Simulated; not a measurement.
# GaSb (F-43m), random displacements

All numbers below come from an electronic-structure code, DFT LDA, scalar-relativistic, plane waves, PAW. The runs took a 350 eV cutoff, a Γ-centred 4×4×4 mesh and Gaussian smearing (0.15 eV). The mesh is coarse. The cutoff lies under the one recommended for these potentials. No spin polarisation. Energies are free energies at this smearing, counted from the undisturbed cell; pressure is positive in compression.

Zero of the scan (as given, not relaxed at this level):

```
Ga Sb
1.0
     6.11800    0.00000    0.00000
     0.00000   -6.11800    0.00000
     0.00000    0.00000   -6.11800
Ga Sb
4 4
Direct
  0.00000 0.50000 0.50000
  0.50000 0.00000 0.50000
  0.50000 0.50000 0.00000
  0.00000 0.00000 0.00000
  0.75000 0.75000 0.75000
  0.25000 0.25000 0.75000
  0.25000 0.75000 0.25000
  0.75000 0.25000 0.25000
```

The atoms are displaced (Å, in the unstrained cell):

```csv
atom,ux,uy,uz
Ga1,0.221,0.086,-0.181
Ga2,-0.320,-0.179,-0.008
Ga3,0.306,0.096,-0.278
Ga4,-0.188,0.030,0.123
Sb5,-0.071,-0.014,-0.021
Sb6,0.157,0.200,0.023
Sb7,-0.231,-0.314,0.107
Sb8,0.127,0.095,0.234
```

Strain (Voigt, engineering shear): (-0.0108, -0.0171, 0.0053, -0.0036, -0.0042, -0.0131).

(1) What are the energy change, the stress and the forces?

Results:

(1) ΔE = 476.6 meV/atom; stress (xx, yy, zz, yz, xz, xy; compression positive) (3.96, 6.07, 6.64, 3.30, 1.01, 6.65) GPa.
| atom | Fx (eV/Å) | Fy | Fz |
| --- | --- | --- | --- |
| Ga1 | -0.98 | -0.95 | 1.12 |
| Ga2 | 4.32 | 3.92 | 5.05 |
| Ga3 | -3.42 | -3.37 | 2.43 |
| Ga4 | 1.14 | 0.37 | 2.03 |
| Sb5 | -0.76 | 1.04 | 1.31 |
| Sb6 | -2.83 | -4.25 | -5.66 |
| Sb7 | 1.63 | 2.59 | -1.27 |
| Sb8 | 0.90 | 0.65 | -5.01 |

Cost: 1 run of about 1.2 core-minutes, on Intel Xeon Processor @ 2.50GHz (Skylake/Cascade Lake) (shared hosts).